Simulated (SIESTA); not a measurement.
Runs of SIESTA 5.4.2 on CuPd. It takes space group R-3m (No. 166, trigonal). The conventional cell has a = 2.709 Å, b = 2.709 Å, c = 12.657 Å, α = 90.00°, β = 90.00°, γ = 120.00°. Pd (site symmetry -3m) is surrounded by 6 Cu at 2.63 Å and 6 Pd at 2.71 Å. Around Cu (site symmetry -3m) lie 6 Pd at 2.63 Å and 6 Cu at 2.71 Å. The cell comes from a database or a generator and needn't be the stable form of this composition.

| task | level | potentials or basis | gap on the mesh (eV) | pressure (GPa) | V0 of scaled cells (Å³/atom) | B0 (GPa) |
| --- | --- | --- | --- | --- | --- | --- |
| band structure | LDA | PseudoDojo 0.4 standard (LDA files), DZP (energy shift 0.003 Ry; two zetas on semicore shells) | none | -9.3 | - | - |
| equation of state | LDA | PseudoDojo 0.4 standard (LDA files), DZP (energy shift 0.003 Ry; two zetas on semicore shells) | - | - | (b) | (a) |
| equation of state | PBEsol | PseudoDojo 0.4 standard (PBEsol files), DZP (energy shift 0.003 Ry; two zetas on semicore shells) | - | - | 13.15 | 189 |
| band structure | PBEsol | PseudoDojo 0.4 standard (PBEsol files), DZP (energy shift 0.003 Ry; two zetas on semicore shells) | none | -3.5 | - | - |

Alike in all rows: no spin polarisation; cell as given; k mesh 11 × 11 × 11; smearing fermi-dirac 0.05 eV; grid cutoff 800 Ry; energy shift 0.003 Ry.

Q: Estimate the missing entries.

A: (a) 209; (b) 12.74.

Caveats: short orbitals over semicore shells can move pressures by several GPa; the basis of atomic orbitals isn't converged, which shifts pressures, moduli and gaps; the cell was scaled at fixed shape and fractional positions, which overstates the stiffness of a crystal with free parameters, most of all of layers and chains (some runs).

A k mesh can miss the band edges, and the runs leave out spin-orbit coupling on Pd.

A gap of «none» marks a metal or a gap under the smearing width.

Not every run made on this cell is shown here.

Wall times with 2 atoms in the input: LDA band structure, 2.4 min; PBEsol band structure, 6.8 min; LDA equation of state, 18 min; PBEsol equation of state, 27 min. They ran on one thread of various Arm Neoverse processors. Each time covers all that its run computed. The hosts were shared, so the times are rough.
